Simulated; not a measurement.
# CuPd: what changed settings do

All trials start from this input:

```yaml
crystal:
  lattice:
    - [2.988, 0.0, 0.0]
    - [0.0, 2.988, 0.0]
    - [0.0, 0.0, 2.988]
  atoms:
    - { symbol: Cu, position: [0.0, 0.0, 0.0] }
    - { symbol: Pd, position: [0.5, 0.5, 0.5] }
basis:
  ecutwfc: 420
kpoints:
  mp_grid: { grid: [6, 6, 6] }
hamiltonian:
  xc: pbe
scf:
  occupations: { method: gaussian, width: 0.1 }
output:
  forces: true
  stress: true
  eigenvalues: true
```

Command:

```bash
dft run input.yaml --threads 1 --pin off --max-ram 1331MiB --backend cpu --events-out ev --progress --plain --runs-dir out
```

The run converges in 6 SCF iterations on 20 irreducible k-points: pressure 4.85 GPa, no gap.

These settings were drawn at random to show what each does; none of the numbers is a converged property of the crystal. Each trial's input is given as a difference from the reference's; energies are extrapolated to zero smearing where there is one, and pressure is positive in compression. Charged cells sit in a uniform background, and their pressures hang on that convention.

Question: Trial 1:

```diff
 hamiltonian:
+  dispersion: d3bj
```

How does this run end?

Answer: The run converges in 6 SCF iterations on 20 irreducible k-points: pressure -2.92 GPa, no gap.

Question: Trial 2:

```diff
 kpoints:
-  mp_grid: { grid: [6, 6, 6] }
+  mp_grid: { grid: [2, 2, 2] }
 hamiltonian:
-  xc: pbe
+  xc: hse06
```

What does the program give?

Answer: The run converges in 35 SCF iterations on 4 irreducible k-points: pressure 27.27 GPa, no gap. It warns that the count of filled bands differs between k-points; that the threshold of exact exchange is loose for the stress; that the SCF threshold is loose for the stress.

Question: Trial 3:

```diff
 basis:
-  ecutwfc: 420
+  ecutwfc: 210
 hamiltonian:
+  hubbard: { sites: [{ species: Cu, l: d, u: 8.2, j: 0.77 }] }
 scf:
+  max_iter: 30
+  convergence: { dr2_threshold: "1e-11 eV" }
```

What happens?

Answer: The run converges in 10 SCF iterations on 20 irreducible k-points: pressure 11.24 GPa (unreliable at so low a cutoff), no gap. It warns that the cutoff lies under the recommended one, 420 eV for these potentials; that the count of filled bands differs between k-points. Under a U the state reached may not be the lowest.

Question: Trial 4:

```diff
+total_charge: -0.1
 basis:
-  ecutwfc: 420
+  ecutrho_ratio: 5
 kpoints:
-  mp_grid: { grid: [6, 6, 6] }
+  mp_grid: { kspacing: 1.1 }
+  band_path: { path: [[0, 0, 0], [0.5, 0, 0], [0.5, 0.5, 0.5]], npoints: 4 }
 hamiltonian:
-  xc: pbe
+  xc: blyp
+  dispersion: d4
 scf:
+  lower_state_search: "off"
```

How does this run end?

Answer: The run converges in 9 SCF iterations on 4 irreducible k-points: pressure 27.34 GPa (with the neutralising background of the charged cell), no gap.

Question: Trial 5 (atoms moved):

```diff
 crystal:
   atoms:
-    - { symbol: Cu, position: [0.0, 0.0, 0.0] }
-    - { symbol: Pd, position: [0.5, 0.5, 0.5] }
+    - { symbol: Cu, position: [-0.016390378, 0.0067077025, 0.0031902767] }
+    - { symbol: Pd, position: [0.5030649827, 0.4904396891, 0.4894749255] }
+total_charge: -2
 basis:
-  ecutwfc: 420
+  ecutwfc: 280
+  ecutrho_ratio: 12
 kpoints:
-  mp_grid: { grid: [6, 6, 6] }
+  mp_grid: { kspacing: 1.4 }
 scf:
-  occupations: { method: gaussian, width: 0.1 }
+  occupations: { method: tetrahedron_uncorrected }
+  mixing: { ndim: 20, globalisation: backtrack }
+  max_iter: 96
```

What happens?

Answer: The run converges in 12 SCF iterations on 8 irreducible k-points: pressure 37.65 GPa (with the neutralising background of the charged cell), largest force 0.576 eV/Å, no gap. It warns that the printed bands weren't solved further after the SCF; that the cutoff lies under the recommended one, 420 eV for these potentials.

Question: Trial 6:

```diff
+total_charge: 0.5
 scf:
-  occupations: { method: gaussian, width: 0.1 }
+  occupations: { method: methfessel_paxton }
+  max_iter: 68
+relax:
+  adjacent_minimum: "off"
+  constraints: [{ sites: [0, 1] }]
```

How does this run end?

Answer: The program refuses the input:

```text
Error: invalid value for `relax.constraints`: every degree of freedom is frozen — there is nothing to relax (a `cell:` block would make this a fixed-fractional-coordinate cell relaxation)
```

Next try, with these keys changed back:

```diff
-relax:
-  adjacent_minimum: "off"
-  constraints: [{ sites: [0, 1] }]
```

The run converges in 10 SCF iterations on 20 irreducible k-points: pressure 2.79 GPa (with the neutralising background of the charged cell), no gap.

Wall times with 2 atoms in the input, where recorded: PBE+D3(BJ) single point, 2.4 s; PBE single point (3 runs), 2.1 to 3.4 s each; BLYP+D4 single point, 3.4 s; PBE+U single point, 4.1 s; HSE06 single point, 15 s. They ran on one thread (processor not recorded). The times give a sense of scale, and aren't a controlled comparison. The program was a development build.
